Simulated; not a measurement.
Runs of the program on TiSi. Symmetry: Cmmm, No. 65, orthorhombic system. The conventional cell has a = 3.632 Å, b = 4.235 Å, c = 3.804 Å, α = 90.00°, β = 90.00°, γ = 90.00°. Ti (site symmetry mmm) is surrounded by 8 Si at 2.63 to 2.85 Å and 4 Ti at 2.79 Å. Around Si (site symmetry mmm) lie 8 Ti at 2.63 to 2.85 Å and 4 Si at 2.79 Å. The cell comes from a database or a generator and needn't be the stable form of this composition.

```csv
share of exact exchange,gap on the mesh (eV),pressure (GPa)
0.1,none,-0.7
0.05,none,-0.3
0.15,none,-1.0
0.2,none,(b)
0.25,none,(a)
0.3,none,-1.5
```

Alike in all rows: task single point; level HSE06 form with a typed share of exact exchange; potentials or basis built-in PAW; no spin polarisation; cell as given; k mesh 5 × 5 × 4; cutoff (eV) 420; smearing fermi-dirac 0.05 eV; the mesh is coarse, so values aren't converged.

Task: Estimate the missing entries.

Result: (a) -1.6; (b) -1.4.

Caveats: all runs use coarse meshes; the PAW data sets come from PBE, with cores solved anew for the run's functional, which leaves a small shift of forces and pressure; the thresholds are loose for stress.

A gap of «none» marks a metal or a gap under the smearing width.

Time and hardware: 6 timed runs behind this (inputs of 2 atoms) took 18 to 22 s of wall time each (median 19 s), on 2 threads of Intel Xeon at 2.7 GHz. Launch command: `dft run input.yaml --threads 2 --pin off --max-ram 5632MiB --backend cpu --events-out ev --progress --plain --runs-dir out`. The hosts were shared, and the program was a development build.
